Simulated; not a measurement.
# Ru-101 NMR of the central transition in Na₄H₆Ru

Cell: a Materials Project structure (computed, not necessarily an observed phase), atoms as given.

```cif
data_Na4H6Ru
_symmetry_space_group_name_H-M 'R-3c:H'
_symmetry_Int_Tables_number 167
_cell_length_a 9.0544
_cell_length_b 9.0544
_cell_length_c 11.2973
_cell_angle_alpha 90.000
_cell_angle_beta 90.000
_cell_angle_gamma 120.000
loop_
_atom_site_label
_atom_site_type_symbol
_atom_site_symmetry_multiplicity
_atom_site_Wyckoff_symbol
_atom_site_fract_x
_atom_site_fract_y
_atom_site_fract_z
Na1 Na 6 a 0.0000 0.0000 0.2500
Na3 Na 18 e 0.0504 0.7170 0.5833
H H 36 f 0.1385 0.1711 0.4114
Ru Ru 6 b 0.0000 0.0000 0.5000
```

One atom of each set is listed; the run and its k-mesh use a cell of 22 atoms with edges of 6.44, 6.44, 6.44 Å.

Method: Kohn–Sham DFT, r2SCAN, plane waves and PAW, scalar-relativistic, 500 eV cutoff, Γ-centred 5×5×5 k-points, Fermi–Dirac smearing 0.05 eV.

Ru-101 has I = 5/2 and Q = 457.0 mb (Pyykkö 2018); at 28.2 T its Larmor frequency is ν₀ = 61.9 MHz (from the bare nuclear moment; shielding lowers the observed one by a per cent or two). Only the quadrupole interaction is simulated: positions count from each site's isotropic chemical shift, and shift anisotropy, dipolar and J coupling are left out.

Problem. Simulate the second-order pattern (static powder, Gaussian broadening 2 kHz) of site Ru (6 H at 1.74 Å).

Solution. The calculation gives C_Q = 11.3 MHz and η = 0.00, so ν_Q = 1.69 MHz and the centre of gravity lies at -200 ppm (-12.4 kHz).

```tsv
offset (kHz)	height
-44.81	0
-41.70	87
-38.59	100
-35.47	63
-32.36	51
-29.25	45
-26.13	41
-23.02	38
-19.91	36
-16.80	35
-13.68	33
-10.57	33
-7.46	33
-4.35	32
-1.23	32
1.88	26
4.99	27
8.10	29
11.22	32
14.33	36
17.44	44
20.55	71
23.67	62
26.78	0
```

An axis of threefold or higher order runs through Ru, so V_zz lies along it and η is zero.

Without spin–orbit coupling (the program notes it for Ru) the gradients can shift by some per cent, and by up to a factor of two, as the program warns. With these PAW files V_zz is typically within 2 to 3 % of all-electron values, but misses above 10 % occur on Ru.

Hardware: 1 thread of AMD EPYC 7R13 Processor (Zen 3) (x86_64; 16 cores open to the job, memory cap 2.5 GiB, no GPU), a shared host with a load of 0.4 a core. Wall time 41 s, CPU time 41 s, peak memory 1.2 GiB.
